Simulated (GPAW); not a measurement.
Crystal: GaAs.

```xyz
4
Lattice="3.9936 0.0000 0.0000 -1.9968 3.4586 0.0000 0.0000 0.0000 6.5861" Properties=species:S:1:pos:R:3 pbc="T T T"
As    1.9968    1.1529    5.7564
As    0.0000    2.3057    2.4633
Ga    1.9968    1.1529    3.2929
Ga    0.0000    2.3057    6.5860
```

Measurements of this composition are mostly on another form, of space group No. 216.

* Program: GPAW 26.7.0
* Task: relaxation of cell and atoms
* Functional: revPBE
* Potentials or basis: the program's PAW data sets (release 1.2.1) made for this functional
* Cutoff: 600 eV
* Basis: pw
* k mesh: 6 × 6 × 3
* Occupations: fermi-dirac, width 0.05 eV
* Spin: no spin polarisation

At the start: pressure 5.2 GPa; volume 22.74 Å³/atom.

Question: How do energy, volume and symmetry change on relaxing?

Answer: Over 6 steps the energy falls by 26.5 meV/atom and the volume is 24.54 Å³/atom (+7.9 %); space group P6_3mc (No. 186, to 0.05 Å).

The path:
```tsv
step	energy change (eV)	largest force (eV/Å)	pressure (GPa)	volume (Å³)
1	0.0000	0.0264	5.19	90.97
2	-0.0220	0.0148	4.55	91.69
3	-0.1047	0.0368	0.46	97.32
4	-0.1058	0.0291	0.07	98.01
5	-0.1058	0.0202	-0.01	98.14
6	-0.1059	0.0101	-0.02	98.17
```

Final structure:
```yaml
crystal:
  lattice:
    - [4.09742, 0.00000, 0.00000]
    - [-2.04871, 3.54847, 0.00000]
    - [0.00000, 0.00000, 6.75196]
  atoms:
    - { symbol: As, position: [0.66667, 0.33333, 0.87391] }
    - { symbol: As, position: [0.33333, 0.66667, 0.37391] }
    - { symbol: Ga, position: [0.66667, 0.33333, 0.50009] }
    - { symbol: Ga, position: [0.33333, 0.66667, 0.00009] }
```

Caveat: the real-space grid changes only in steps as the cell moves.

The revPBE cell relaxation behind this (4 atoms in its input) needed 1.8 min of wall time on one thread of Arm Neoverse V1. The host was shared, so the time is rough.
